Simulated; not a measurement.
## Calculated ³³S NMR of the central transition for NaCSN

Cell: a Materials Project structure (computed, not necessarily an observed phase), atoms as given.

Space group Pnma (No. 62); a = 14.3504, b = 4.1170, c = 5.7937 Å.

| site | Wyckoff | site symmetry | x | y | z |
| --- | --- | --- | --- | --- | --- |
| Na | 4c | .m. | 0.6217 | 0.7500 | 0.6537 |
| C | 4c | .m. | 0.8736 | 0.7500 | 0.5592 |
| S | 4c | .m. | 0.1775 | 0.2500 | 0.1886 |
| N | 4c | .m. | 0.4089 | 0.7500 | 0.1264 |

One atom of each set is listed.

Level of theory: DFT, r2SCAN, plane waves and PAW, scalar-relativistic, 500 eV cutoff, Γ-centred 2×7×5 k-points, Fermi–Dirac smearing 0.02 eV.

³³S has I = 3/2 and Q = -69.40 mb (Pyykkö 2018); at 23.5 T its Larmor frequency is ν₀ = 76.9 MHz. Only the quadrupole interaction is simulated: positions count from each site's isotropic chemical shift, and shift anisotropy, dipolar and J coupling are left out.

Simulated pattern of one S site (static powder, Gaussian broadening 100 kHz):

(offset (kHz), height): (-1659.1, 0), (-1544.4, 31), (-1429.7, 100), (-1315.0, 83), (-1200.2, 57), (-1085.5, 48), (-970.8, 43), (-856.1, 40), (-741.4, 37), (-626.7, 36), (-512.0, 34), (-397.3, 34), (-282.6, 33), (-167.9, 33), (-53.2, 32), (61.5, 27), (176.2, 27), (290.9, 29), (405.6, 32), (520.3, 37), (635.0, 48), (749.8, 79), (864.5, 40), (979.2, 1)

(1) Which |C_Q| and η does the pattern imply?

## Answers

(1) The pattern spans 2373 kHz before broadening and its centre of gravity is at -439 kHz, which fixes P_Q; the places of the horns and steps fix η. That gives P_Q = 36.7 MHz, |C_Q| = 36.7 MHz and η = 0.04. The sign of C_Q can't be read from the pattern.

At S V_zz points along its bond to C (within 1°).

With ν_Q/ν₀ up to 0.24, terms beyond second order are no longer negligible.

The largest force is 1.1 eV/Å, so the atoms aren't at the calculated equilibrium and relaxing them would move these values.

The run took 43 s of wall time (43 s of CPU time) and 1.4 GiB at its peak, on 1 thread of Intel Xeon 6975P-C (Granite Rapids) (x86_64; 2 cores open to the job, memory cap 2.5 GiB, no GPU), a shared host with a load of 0.3 a core.
